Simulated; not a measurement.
# NbC (Niobocarbide) (Fm-3m): a series of runs

The runs below take NbC (Niobocarbide) through single point, relaxation of cell and atoms, with PBE.

All numbers are computed with an electronic-structure code; they aren't measurements. Logs are shortened: lines on timing, memory, paths and dates and some standing lists are left out, and cuts for length are marked.

**1. Starting point**

The structure is cubic, space group Fm-3m (No. 225). The conventional cell has a = 4.469 Å, b = 4.469 Å, c = 4.469 Å, α = 90.00°, β = 90.00°, γ = 90.00°. Around Nb (site symmetry m-3m) lie 6 C at 2.23 Å. C (site symmetry m-3m) has 6 Nb at 2.23 Å as nearest neighbours.

**2. Single point, PBE**

input.yaml reads:

```yaml
crystal:
  lattice:
    - [0.0, 2.23455, 2.23455]
    - [2.23455, 0.0, 2.23455]
    - [2.23455, 2.23455, 0.0]
  atoms:
    - { symbol: Nb, position: [0.0, 0.0, 0.0] }
    - { symbol: C, position: [0.5, 0.5, 0.5] }
hamiltonian:
  xc: pbe
  pseudopotentials: { kind: paw }
kpoints:
  mp_grid: { grid: [10, 10, 10] }
scf:
  occupations: { method: gaussian, width: 0.011 }
output:
  forces: true
  stress: true
  eigenvalues: true
```

Potentials or basis: built-in PAW.

Run with:

```sh
dft run input.yaml --threads 2 --pin off --max-ram 5632MiB --backend cpu --events-out ev --progress --plain --runs-dir out
```

Standard output:

```text
Warning: RAYON_NUM_THREADS=2 ignored (pool sized by the plan → 2); use --threads N
Engine: dft, aarch64-unknown-linux-gnu
Pseudopotentials: kind: paw
Pseudopotential: Nb, paw, valence charge 13, recommended cutoff 420 eV (normal), Nb.paw
Pseudopotential: C, paw, valence charge 4, recommended cutoff 420 eV (normal), C.paw
Functional definition: PBE
  parameter kappa = 0.804
  parameter beta = 0.06672455060314922
  exchange = pbe_x(kappa = kappa, mu = beta*pi^2/3)
  correlation = pbe_c(beta = beta)
Crystal: 2 atoms, lattice volume = 22.315 Å³
Basis set: ecut = 420 eV, 411 PW (Γ), exchange–correlation on 48×48×48 points (8 copies of the dense FFT grid, shifted against one another)
Bands: 13, of which v1, the nominal top of the filled ones, is band 9 counted from 1 (8 counted from 0)
Symmetry: 48 space group operations
Space group: Fm-3m (ITA 225), of the structure as read, at distance tolerance 2.8e-5 Å
k-points: 47 of 1000
Non-local potential: Nb, projectors of the file, l = 0: 3, l = 1: 2, l = 2: 2, l = 3: 1
Non-local potential: C, projectors of the file, l = 0: 2, l = 1: 2, l = 2: 1
PAW form: soft (Blöchl's): semilocal exchange-correlation on the pseudo side does not see the compensation charge
PAW one-centre angular grid: Nb, 590 points (default); XC on 64 Gauss nodes
PAW one-centre angular grid: C, 110 points (default); XC on 64 Gauss nodes
Initial density: superposition of atomic densities (neutral atoms: chi_scale 0, normalization atom), corrected by the library's trained network
Initial wavefunctions: pseudopotential atomic-orbital guess
Functional: x = pbe(κ = 0.804, μ = 0.2195149727645171), c = pbe(β = 0.06672455060314922)
SCF iter   1: F=—  HF=-4804.325228 eV  |F-HF|=—  |Δ(HF+E_count)|=         —  Δρ=4.58e-3  dr2=5.85e-3  ethr=1.77e-3  ⟨swp⟩=5.9  Hψ=3323  notcnv=0
preconditioner: auto → none  [insulator: Δε(μ)=0.313 eV  Ē_g=9.395 eV  σ=0.011 eV  W_gap=0.88  n_scr=8 (ndim 8)  ℏωp=23.6 eV  f_vac=0.000  D(μ)=2.57/eV (n_scr^D=26)  ε∞_Penn≈7.3]
SCF iter   2: F=—  HF=-4804.324124 eV  |F-HF|=—  |Δ(HF+E_count)|=   1.10e-3  Δρ=2.03e-3  dr2=1.11e-3  ethr=3.44e-5  ⟨swp⟩=2.2  Hψ=1183  notcnv=0  defer=22
SCF iter   3: F=—  HF=-4804.323925 eV  |F-HF|=—  |Δ(HF+E_count)|=   1.99e-4  Δρ=1.54e-4  dr2=3.58e-6  ethr=6.55e-6  ⟨swp⟩=2.0  Hψ=944  notcnv=0  defer=22
SCF iter   4: F=—  HF=-4804.323925 eV  |F-HF|=—  |Δ(HF+E_count)|=   3.71e-7  Δρ=4.10e-5  dr2=2.58e-7  ethr=2.11e-8  ⟨swp⟩=2.2  Hψ=938  notcnv=0  defer=22
iter 5 did not close the SCF: its close was put off for the readings that it lacked (scf_convergence_deferred on its scf_iter line)
SCF iter   5: F=-4804.323924 eV  HF=-4804.323924 eV  |F-HF|=5.51e-9  |Δ(HF+E_count)|=   7.87e-8  Δρ=1.11e-5  dr2=1.12e-8  ethr=1.52e-9  ⟨swp⟩=2.3  Hψ=944  notcnv=0  defer=22
SCF iter   6: F=-4804.323924 eV  HF=-4804.323924 eV  |F-HF|=4.58e-10  |Δ(HF+E_count)|=   8.95e-9  Δρ=2.10e-6  dr2=6.92e-10  ethr=6.57e-11  ⟨swp⟩=3.4  Hψ=2151  notcnv=0
SCF 1 converged in 6 iterations: F = -4804.323924 eV  dr2 = 6.92e-10
SCF converged after 6 iterations
Free energy (F): -4804.323924 eV
Harris-Foulkes:  -4804.323924 eV  (|F-HF|=4.58e-10)
Internal energy: -4804.323771 eV  (E = F + TS)
E sigma→0 (E₀):  -4804.323848 eV
Entropy (-TS):   -0.000154 eV (-0.077 meV/atom)
Fermi energy:    18.634295 eV
--- Per-component energies (eV) ---
  E_band       = -32.831627
  E_kinetic    = 484.751998
  E_local      = -700.306484  (includes V_loc(G=0)·N_el)
  E_nonlocal   = 143.776811
  E_hartree    = 213.106570
  E_xc         = -225.269250
  E_vxc        = -274.789821  (∫ρ·V_xc dr)
  E_paw        = -3171.333771  (= ΣΔE_a)
  E_vpaw       = -112.477596  (= ΣTr[D̂ρ^β])
  E_aug_tail   = 0.000013  (compensation charges beyond the density's cutoff)
  E_ewald      = -1549.049658
  E_smearing   = -0.000154  (= −TS)
  E_closure    = 0.000000  (closes the sum)
  Σ components = -4804.323924   (vs F -4804.323924, Δ=0.00e0)
--- Forces (eV/Å), atoms counted from 1 ---
  atom   1  Nb    -0.00000000     0.00000000     0.00000000
  atom   2  C      0.00000000     0.00000000     0.00000000
  max |Σ_I F_I| component: 1.25e-30 eV/Å
--- Stress (GPa, compression-positive) ---
        3.166452      -0.000000       0.000000
       -0.000000       3.166452       0.000000
        0.000000       0.000000       3.166452
  P = ⅓ Tr σ = 3.1665 GPa (31.665 kbar)
--- Band table (eV; the first three rows and the last of 47) ---
  k-point 0: bands = ["-36.9342", "-12.6547", "-12.6547", "-12.6547", "5.3665", "17.4905", "17.4905", "17.4905", "18.5784", "18.5784", "18.5784", "19.1549", "19.1549"]
  k-point 1: bands = ["-36.9240", "-12.7402", "-12.6626", "-12.6626", "5.6176", "16.5163", "16.8765", "16.8765", "17.9855", "17.9855", "19.0782", "20.8598", "20.8598"]
  k-point 2: bands = ["-36.8973", "-12.9586", "-12.6833", "-12.6833", "6.3144", "14.9378", "15.5414", "15.5414", "18.5806", "18.5806", "19.6426", "23.0190", "23.0190"]
  k-point 46: bands = ["-36.7909", "-13.2400", "-13.1009", "-12.9569", "7.4144", "14.3761", "14.4131", "14.5270", "19.5638", "21.0265", "22.0415", "23.5585", "24.5386"]
```

Run time: 0.5 s. Hardware: 2 threads of Arm Neoverse V2, shared host; peak memory 0.27 GiB.

What came out:

* Free energy: -4804.3239 eV
* Pressure: 3.2 GPa
* Band gap on the k mesh: none (metal or under the smearing width)

Levels at points of the mesh, in eV from the Fermi level:
```csv
k point,band 5,band 6,band 7,band 8,band 9,band 10,band 11,band 12,band 13
"(0.00, 0.00, 0.00)",-13.27,-1.14,-1.14,-1.14,-0.06,-0.06,-0.06,0.52,0.52
"(0.00, 0.00, -0.50)",-9.61,-7.39,-4.96,-4.96,2.30,2.30,3.74,5.95,9.09
"(0.00, -0.50, -0.50)",-11.94,-4.01,-3.68,-1.14,-1.14,2.16,3.40,3.40,6.64
```

**3. Relaxation of cell and atoms, PBE**

input.yaml, as its differences from that of step 2:

```diff
@@ -14,3 +14,3 @@
 scf:
-  occupations: { method: gaussian, width: 0.011 }
+  occupations: { method: fermi_dirac, width: 0.05 }
 output:
@@ -18,2 +18,9 @@
   stress: true
-  eigenvalues: true
+  write_density: true
+  write_potential: true
+  elf: true
+  volumetric_format: npy
+relax:
+  f_tol: 0.01
+  max_steps: 40
+  cell: { stress_tol: 0.05 }
```

Potentials or basis: built-in PAW.

Run with:

```sh
dft run input.yaml --threads 2 --pin off --max-ram 5632MiB --backend cpu --events-out ev --progress --plain --runs-dir out
```

Standard output:

```text
Warning: RAYON_NUM_THREADS=2 ignored (pool sized by the plan → 2); use --threads N
[... 9 set-up lines as earlier in the session ...]
Crystal: 2 atoms, lattice volume = 22.315 Å³
Basis set: ecut = 420 eV, 411 PW (Γ), exchange–correlation on 48×48×48 points (8 copies of the dense FFT grid, shifted against one another)
Bands: 13, of which v1, the nominal top of the filled ones, is band 9 counted from 1 (8 counted from 0)
[... 2 set-up lines as earlier in the session ...]
k-points: 47 of 1000
[... 1 set-up line as earlier in the session ...]
[... 89 lines left out ...]
  max |Σ_I F_I| component: 3.32e-30 eV/Å
--- Stress (GPa, compression-positive) ---
       -0.008290      -0.000000      -0.000000
       -0.000000      -0.008290       0.000000
       -0.000000      -0.000000      -0.008290
  P = ⅓ Tr σ = -0.0083 GPa (-0.083 kbar)
--- Band table (eV; the first three rows and the last of 47) ---
  k-point 0: bands = ["-37.1697", "-12.8975", "-12.8975", "-12.8975", "5.2051", "17.2914", "17.2914", "17.2914", "18.3698", "18.3698", "18.3698", "18.9291", "18.9291"]
  k-point 1: bands = ["-37.1600", "-12.9797", "-12.9052", "-12.9052", "5.4524", "16.3257", "16.6828", "16.6828", "17.7799", "17.7799", "18.8624", "20.6199", "20.6199"]
  k-point 2: bands = ["-37.1346", "-13.1898", "-12.9252", "-12.9252", "6.1391", "14.7558", "15.3608", "15.3608", "18.3664", "18.3664", "19.4177", "22.7536", "22.7536"]
  k-point 46: bands = ["-37.0331", "-13.4613", "-13.3274", "-13.1886", "7.2470", "14.1939", "14.2359", "14.3298", "19.3379", "20.7789", "21.7692", "23.2645", "24.2204"]
--- Relaxed structure (3 steps of the walk, 3 accepted, 1 SCFs on fresh bases) ---
  F+E_penalty+E_count = -4804.32809159 eV   max|allowed force component| = 1.742e-30 eV/Å   (the final SCF, on the basis selected at the relaxed cell)
  cell:  # Å, volume = 22.5476 Å³
    - [-4.334051797511782e-35, 2.24228122997774, 2.24228122997774]
    - [2.24228122997774, 2.547686016447795e-33, 2.24228122997774]
    - [2.24228122997774, 2.24228122997774, 9.757338886040003e-34]
  atoms:
    - { symbol: Nb, position: [1.12224890101207e-36, -6.7334934060765524e-37, -2.468947582225289e-36] }
    - { symbol: C, position: [0.5, 0.5, 0.5] }
```

rho_z.tsv:

```text
# z_ang	rho[e/angstrom^3]
# format = dft-planar-average/11
# lattice	-0.000000000	2.242281230	2.242281230
# lattice	2.242281230	0.000000000	2.242281230
# lattice	2.242281230	2.242281230	0.000000000
# sites	2
# site	41	-0.000000000	-0.000000000	0.000000000
# site	6	2.242281230	2.242281230	2.242281230
0.000000	1.150230e0
0.132128	1.136270e0
0.264255	1.089613e0
0.396383	1.003641e0
0.528511	8.841498e-1
0.660638	7.537899e-1
[... 16 lines left out ...]
2.906809	1.089613e0
3.038937	1.136270e0
```

v_z.tsv:

```text
# z_ang	v_es[eV]	v_tot[eV]
# format = dft-planar-average/11
# xc	pbe
# density_cutoff_ev	1680
# datasets	Nb=:simpson_from_first_knot:soft	C=:simpson_from_first_knot:soft
# lattice	-0.000000000	2.242281230	2.242281230
# lattice	2.242281230	0.000000000	2.242281230
# lattice	2.242281230	2.242281230	0.000000000
# sites	2
# site	41	-0.000000000	-0.000000000	0.000000000
# site	6	2.242281230	2.242281230	2.242281230
0.000000	-1.648417e0	-1.566382e1
0.132128	-1.239214e0	-1.521915e1
0.264255	-6.206376e-2	-1.392809e1
0.396383	1.744565e0	-1.192040e1
0.528511	3.963506e0	-9.427163e0
0.660638	6.317378e0	-6.765502e0
[... 16 lines left out ...]
2.906809	-6.206376e-2	-1.392809e1
3.038937	-1.239214e0	-1.521915e1
```

It took 1.9 s on 2 threads of Arm Neoverse V2, shared host; peak memory 0.29 GiB.

What came out:

```
Free energy                            : -4804.3281 eV
Relaxed volume                         : 11.27 Å³/atom
Relaxed cell                           : a = 3.171 Å, b = 3.171 Å, c = 3.171 Å, α = 60.00°, β = 60.00°, γ = 60.00°
Space group after relaxing (to 0.05 Å) : Fm-3m (No. 225)
Energy gained by relaxing              : 1.1 meV/atom
Ionic steps                            : 4
Pressure after relaxing                : 0.0 GPa
Band gap on the k mesh                 : none (metal or under the smearing width)
```

Step by step:
| step | energy change (eV) | largest force (eV/Å) | volume (Å³) |
| --- | --- | --- | --- |
| 1 | 0.0000 | 0.0000 | 22.32 |
| 2 | -0.0012 | 0.0000 | 22.66 |
| 3 | -0.0019 | 0.0000 | 22.55 |
| 4 | -0.0022 | 0.0000 | 22.55 |

Final structure:
```cif
data_structure
_symmetry_space_group_name_H-M 'P 1'
_symmetry_Int_Tables_number 1
_cell_length_a 3.1711
_cell_length_b 3.1711
_cell_length_c 3.1711
_cell_angle_alpha 60.000
_cell_angle_beta 60.000
_cell_angle_gamma 60.000
_cell_volume 22.55
loop_
_atom_site_label
_atom_site_type_symbol
_atom_site_fract_x
_atom_site_fract_y
_atom_site_fract_z
_atom_site_occupancy
Nb1 Nb 0.00000 0.00000 0.00000 1
C1 C 0.50000 0.50000 0.50000 1
```

Caveat: the plane-wave basis is chosen anew once the cell has moved, so the energies of steps on either side of that aren't comparable.
